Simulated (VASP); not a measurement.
Runs of VASP 6.6.1 on CuO (Tenorite). Symmetry: C2/c, No. 15, monoclinic system. Conventional cell: a = 4.652 Å, b = 3.400 Å, c = 5.094 Å, α = 90.00°, β = 99.54°, γ = 90.00°. Cu (site symmetry -1) has 4 O at 1.94 to 1.95 Å as nearest neighbours. Around O (site symmetry 2) lie 4 Cu at 1.94 to 1.95 Å. 

```tsv
level	cell	gap on the mesh (eV)	pressure (GPa)	largest force (eV/Å)
PBEsol+D4	C2/c, 9.93 Å³/atom	none	-0.9	(c)
PBE	C2/c, 10.34 Å³/atom	none	2.9	0.28
revPBE	C2/c, 9.53 Å³/atom	none	24.4	(a)
PBEsol+D4	C2/c, 9.73 Å³/atom	none	3.1	(b)
```

Alike in all rows: task single point; potentials or basis VASP PAW PBE potentials, release 64 (Cu, O); no spin polarisation; k mesh 10 × 10 × 5; cutoff (eV) 520; smearing fermi-dirac 0.05 eV.

Fill in the values left out.

(a) 0.06; (b) 0.18; (c) 0.26.

Caveats: the run has no spin polarisation; semilocal functionals often make such compounds metallic where correlation or magnetic order opens a gap, which also shifts bond lengths; the PAW data sets were made with another functional, which shifts forces and pressure a little (some runs); pairwise dispersion overbinds metals, which lowers pressure and volume (some runs); so large a pressure means that the cell lies far from this level's equilibrium, or that cutoff or potentials fall short (some runs); the potentials were made for another functional, which shifts forces and pressure (some runs).

A gap of «none» marks a metal or a gap under the smearing width.

Wall-clock times with 4 atoms in the input: revPBE single point, 68 s; PBEsol+D4 single point (2 runs), 68 to 69 s each; PBE single point, 70 s. They ran on one MPI rank of AMD EPYC 9R45 (Zen 5). Launch command: `mpirun -np 1 vasp_std > vasp.out`. This isn't a like-for-like benchmark. The hosts were shared with other jobs, which can slow a run.
